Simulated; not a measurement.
A plane-wave DFT run (scalar-relativistic PAW potentials unless the input names others): input and command.

```yaml
crystal:
  lattice:
    - [2.940636792, 0.0, 0.0]
    - [-1.470318396, 2.5466661652, 0.0]
    - [0.0, 0.0, 4.898168571]
  atoms:
    - { symbol: As, position: [0.3333333333, 0.6666666667, 0.25] }
    - { symbol: As, position: [0.6666666667, 0.3333333333, 0.75] }
basis:
  ecutwfc: 420
kpoints:
  mp_grid: { grid: [18, 18, 8] }
hamiltonian:
  xc: pbe
  dispersion: d3bj
scf:
  occupations: { method: gaussian, width: 0.1 }
  max_iter: 60
output:
  forces: true
  eigenvalues: true
  stress: true
magnetization:
  spin_polarized: true
  initial_magnetization: 7
```

```bash
dft run input.yaml --threads 1 --pin off --max-ram 2560MiB --backend cpu --events-out ev --progress --plain --runs-dir out
```

Abridged log:
```
Basis set: ecut = 420 eV, 701 PW (Γ), exchange–correlation on 40×40×72 points (8 copies of the dense FFT grid, shifted against one another)
Bands: 23, of which v1, the nominal top of the filled ones, is band 15 counted from 1 (14 counted from 0)
Symmetry: 24 space group operations
k-points: 185 of 2592
SCF iter   1: F=—  HF=-9687.555413 eV  |F-HF|=—  |Δ(HF+E_count)|=         —  Δρ=3.02e-1 (↑2.94e-1 ↓3.02e-1) dr2=1.30e-2  dr2_m=2.99e1  M=7.000 μB ∫|m|=7.081 μB  β_m=1.00  ethr=4.27e-5  ⟨swp⟩=1.1  Hψ=48846  notcnv=0
spin=Collinear: Kerker preconditioning applied to the charge; magnetization (m = ρ↑ − ρ↓) channel mixes plain (no charge-response kernel on spin).
SCF iter   2: F=—  HF=-9697.096053 eV  |F-HF|=—  |Δ(HF+E_count)|=         —  Δρ=8.66e-2 (↑8.66e-2 ↓8.35e-2) dr2=3.35e-2  dr2_m=2.42e0  M=1.658 μB ∫|m|=1.693 μB  β_m=0.30  ethr=4.27e-5  ⟨swp⟩=4.0  Hψ=25512  notcnv=0  defer=2
Mixer restart at iter 2: flushing history
SCF iter   3: F=—  HF=-9703.304702 eV  |F-HF|=—  |Δ(HF+E_count)|=    6.21e0  Δρ=6.58e-2 (↑6.58e-2 ↓6.33e-2) dr2=2.18e-2  dr2_m=1.40e0  M=1.273 μB ∫|m|=1.303 μB  β_m=0.30  ethr=4.27e-5  ⟨swp⟩=2.9  Hψ=18369  notcnv=0  defer=302
SCF iter   4: F=—  HF=-9708.059944 eV  |F-HF|=—  |Δ(HF+E_count)|=    4.76e0  Δρ=4.85e-2 (↑4.85e-2 ↓4.82e-2) dr2=2.52e-4  dr2_m=7.87e-1  M=1.009 μB ∫|m|=1.030 μB  β_m=0.30  ethr=4.27e-5  ⟨swp⟩=3.4  Hψ=19137  notcnv=0  defer=576
SCF iter   5: F=—  HF=-9709.927488 eV  |F-HF|=—  |Δ(HF+E_count)|=    1.87e0  Δρ=3.77e-2 (↑3.77e-2 ↓3.74e-2) dr2=2.88e-4  dr2_m=4.74e-1  M=0.752 μB ∫|m|=0.768 μB  β_m=0.30  ethr=8.39e-7  ⟨swp⟩=3.5  Hψ=18748  notcnv=0  defer=613
SCF iter   6: F=—  HF=-9711.043438 eV  |F-HF|=—  |Δ(HF+E_count)|=    1.12e0  Δρ=2.94e-2 (↑2.94e-2 ↓2.91e-2) dr2=2.64e-4  dr2_m=2.88e-1  M=0.547 μB ∫|m|=0.559 μB  β_m=0.30  ethr=8.39e-7  ⟨swp⟩=3.5  Hψ=17843  notcnv=0  defer=627
SCF iter   7: F=—  HF=-9711.598313 eV  |F-HF|=—  |Δ(HF+E_count)|=   5.55e-1  Δρ=2.25e-2 (↑2.25e-2 ↓2.22e-2) dr2=4.12e-4  dr2_m=1.68e-1  M=0.422 μB ∫|m|=0.431 μB  β_m=0.30  ethr=8.39e-7  ⟨swp⟩=3.0  Hψ=16213  notcnv=0  defer=618
SCF iter   8: F=—  HF=-9711.884547 eV  |F-HF|=—  |Δ(HF+E_count)|=   2.86e-1  Δρ=1.74e-2 (↑1.74e-2 ↓1.70e-2) dr2=5.53e-4  dr2_m=9.93e-2  M=0.317 μB ∫|m|=0.323 μB  β_m=0.30  ethr=8.39e-7  ⟨swp⟩=3.0  Hψ=14629  notcnv=0  defer=615
Mixer restart at iter 8: flushing history
spin-set hold released at iteration 8 (site moments contracting): the magnetisation degrees of freedom join the quasi-Newton model from the next iteration; the mixer history was flushed
SCF iter   9: F=—  HF=-9712.038648 eV  |F-HF|=—  |Δ(HF+E_count)|=   1.54e-1  Δρ=1.35e-2 (↑1.35e-2 ↓1.32e-2) dr2=4.37e-4  dr2_m=5.97e-2  M=0.230 μB ∫|m|=0.235 μB  β_m=0.65  ethr=8.39e-7  ⟨swp⟩=2.8  Hψ=14461  notcnv=0  defer=614
SCF iter  10: F=—  HF=-9712.227484 eV  |F-HF|=—  |Δ(HF+E_count)|=   1.89e-1  Δρ=1.21e-3 (↑1.21e-3 ↓1.11e-3) dr2=9.26e-5  dr2_m=4.28e-4  M=0.016 μB ∫|m|=0.017 μB  β_m=0.79  ethr=8.39e-7  ⟨swp⟩=3.0  Hψ=17361  notcnv=0  defer=615
SCF iter  11: F=—  HF=-9712.228281 eV  |F-HF|=—  |Δ(HF+E_count)|=   7.97e-4  Δρ=4.09e-4 (↑4.09e-4 ↓3.79e-4) dr2=2.18e-5  dr2_m=4.81e-5  M=0.005 μB ∫|m|=0.006 μB  β_m=0.90  ethr=3.09e-7  ⟨swp⟩=2.0  Hψ=13943  notcnv=0  defer=616
SCF iter  12: F=—  HF=-9712.228373 eV  |F-HF|=—  |Δ(HF+E_count)|=   9.20e-5  Δρ=4.74e-5 (↑4.74e-5 ↓3.33e-5) dr2=9.58e-7  dr2_m=2.46e-7  M=0.000 μB ∫|m|=0.000 μB  β_m=0.73  ethr=7.28e-8  ⟨swp⟩=2.0  Hψ=13378  notcnv=0  defer=616
SCF iter  13: F=—  HF=-9712.228365 eV  |F-HF|=—  |Δ(HF+E_count)|=   8.27e-6  Δρ=2.16e-5 (↑2.16e-5 ↓2.11e-5) dr2=6.43e-7  dr2_m=3.28e-8  M= 0.000 μB ∫|m|=0.000 μB  β_m=0.87  ethr=3.19e-9  ⟨swp⟩=2.6  Hψ=14307  notcnv=0  defer=616
SCF iter  14: F=—  HF=-9712.228365 eV  |F-HF|=—  |Δ(HF+E_count)|=   3.16e-9  Δρ=4.18e-6 (↑4.18e-6 ↓3.59e-6) dr2=1.89e-8  dr2_m=1.80e-9  M=0.000 μB ∫|m|=0.000 μB  β_m=0.93  ethr=3.33e-10  ⟨swp⟩=7.1  Hψ=35815  notcnv=0
SCF iter  15: F=—  HF=-9712.228365 eV  |F-HF|=—  |Δ(HF+E_count)|=   5.14e-9  Δρ=1.06e-6 (↑9.88e-7 ↓1.06e-6) dr2=7.52e-10  dr2_m=1.79e-10  M= 0.000 μB ∫|m|=0.000 μB  β_m=0.97  ethr=6.30e-11  ⟨swp⟩=3.0  Hψ=20070  notcnv=0
SCF iter  16: F=-9712.228365 eV  HF=-9712.228365 eV  |F-HF|=3.64e-12  |Δ(HF+E_count)|=  5.78e-10  Δρ=1.91e-7 (↑1.87e-7 ↓1.91e-7) dr2=4.69e-11  dr2_m=1.79e-12  M=0.000 μB ∫|m|=0.000 μB  ethr=2.51e-12  ⟨swp⟩=2.0  Hψ=15512  notcnv=0
SCF 1 converged in 16 iterations: F = -9712.228365 eV  dr2 = 4.69e-11
WARN: the starting moments were not kept: the SCF closed with an absolute magnetisation of 1.2e-6 μB, where they sum to 7 μB in size (2 sites). That is at most 0.1 of that sum. Measured as dr2_m measures the in/out step, that magnetisation stands 1.4e-13 eV from none, at or under the dr2_threshold of 1.0e-7 eV: it is no larger than a step whose dr2_m would equal this threshold. The system may hold no moment; this SCF shows only that its start led to no more than that. To try another start: raise the starting moments (crystal.atoms[].spin, magnetization.per_species, magnetization.initial_magnet ...
SCF converged after 16 iterations
Magnetization: 0.0000 μB (15.0000 up, 15.0000 down)
Absolute magnetization: 0.0000 μB (∫|ρ↑−ρ↓|, with the PAW one-centre terms)
Spin contamination: 0.0000 ħ² per cell (⟨S²⟩ above its minimum at these occupations)
Per-site moments (μB) at R_I (Å): [(2.49101245e-7, 1.21301267), (2.49101246e-7, 1.21301267)]
Free energy (F): -9712.228365 eV
Harris-Foulkes:  -9712.228365 eV  (|F-HF|=3.64e-12)
Internal energy: -9712.224603 eV  (E = F + TS)
E sigma→0 (E₀):  -9712.226484 eV
Entropy (-TS):   -0.003762 eV (-1.881 meV/atom)
Fermi energy:    13.278836 eV
  E_disp       = -0.974545  (pairwise vdW)
--- Forces (eV/Å), atoms counted from 1 ---
  atom   1  As     0.00000000     0.00000000     0.00000000
  atom   2  As     0.00000000     0.00000000     0.00000000
--- Stress (GPa, compression-positive) ---
       -0.041308       0.000000       0.000000
        0.000000      -0.041308       0.000000
        0.000000       0.000000       0.044891
  P = ⅓ Tr σ = -0.0126 GPa (-0.126 kbar)
```

Apart from outputs, empty bands and the relaxation, which only the reference makes, the input differs from a reference run on usual settings in magnetization: not typed → {"spin_polarized": true, "initial_magnetization": 7}; scf.max_iter: not typed → 60. The reference, at the same geometry, ended its own course with pressure -0.01 GPa, largest force 0.000 eV/Å, no gap on the mesh. This run converged in 16 SCF iterations with an energy at zero smearing within 0.01 meV/atom of the reference's, pressure -0.01 GPa, largest force 0.000 eV/Å, no gap on the mesh.

Time: 14 s on 1 thread of Intel(R) Xeon(R) 6975P-C (Granite Rapids), on a shared host, peak memory 0.52 GiB.